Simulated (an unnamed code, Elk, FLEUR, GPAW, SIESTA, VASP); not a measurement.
**Pd: 6 runs at one level of theory**

```
CELL_PARAMETERS angstrom
0.00000 1.94650 1.94650
1.94650 0.00000 1.94650
1.94650 1.94650 0.00000
ATOMIC_POSITIONS crystal
Pd 0.00000 0.00000 0.00000
```

Alike in all runs: task equation of state; functional PBEsol; k mesh 12 × 12 × 12; occupations fermi-dirac, width 0.05 eV; no spin polarisation; no spin-orbit coupling.

| program and potentials | plane-wave cutoff (eV) | notes | equilibrium volume (Å³/atom) | bulk modulus (GPa) |
| --- | --- | --- | --- | --- |
| unnamed code, all-electron LAPW, scalar-relativistic | - | - | 14.53 | 205.0 |
| VASP, PBE PAW files Pd, 520 eV | 520 | potentials made for PBE | 14.52 | 204.3 |
| GPAW, PAW data sets generated for this functional | 600 | - | 14.57 | 204.2 |
| FLEUR, all-electron, FLAPW | - | - | 14.53 | 205.5 |
| SIESTA, files PseudoDojo sr-pbesol-0.4.1-standard, DZP (energy shift 0.003 Ry; two zetas on semicore shells) | - | atomic basis | 14.57 | 196.6 |
| Elk, all-electron APW+lo, large basis | - | - | 14.53 | 205.0 |

The equilibrium volume spans 14.52 (VASP, PBE PAW files Pd, 520 eV) to 14.57 Å³/atom (SIESTA, files PseudoDojo sr-pbesol-0.4.1-standard, DZP (energy shift 0.003 Ry; two zetas on semicore shells)), with all-electron results at 14.53. The bulk modulus spans 196.6 (SIESTA, files PseudoDojo sr-pbesol-0.4.1-standard, DZP (energy shift 0.003 Ry; two zetas on semicore shells)) to 205.5 GPa (FLEUR, all-electron, FLAPW), with all-electron results at 205.0 to 205.5. Rows in atomic bases carry the error of their basis and grid, which can be large. For a metal such a mesh isn't converged, which the comparison doesn't need.

Differences between rows come from potentials, basis sets and numerical settings, since the functional is the same but for its coding. Runs on potential files found faulty are left out.

The three all-electron codes agree closely on both volume and stiffness, which gives the other rows a firm reference. VASP stays close to it despite potentials made for PBE, so the mismatch in core-valence exchange and correlation appears to matter little for these two properties, though compensating errors can't be excluded. The clearest outlier is the SIESTA bulk modulus of 196.6 GPa. GPAW reaches the same volume of 14.57 Å³/atom but keeps a bulk modulus of 204.2 GPa, so the softening isn't simply a consequence of the larger volume. The bulk modulus follows the curvature of the energy, and a compact orbital basis can describe compressed and expanded cells unequally well; the pseudopotential may also contribute. Palladium's stiffness itself comes from 4d bonding hybridised with sp states, set against the repulsion of compressed electron shells, and is weakened by the filling of antibonding d states. Agreement among these runs doesn't test palladium's closeness to a ferromagnetic instability, which could emerge on expansion.

Wall-clock times, where recorded: PBEsol equation of state in the unnamed code, 42 s on one thread. The hosts were shared, and the unnamed code was a development build.
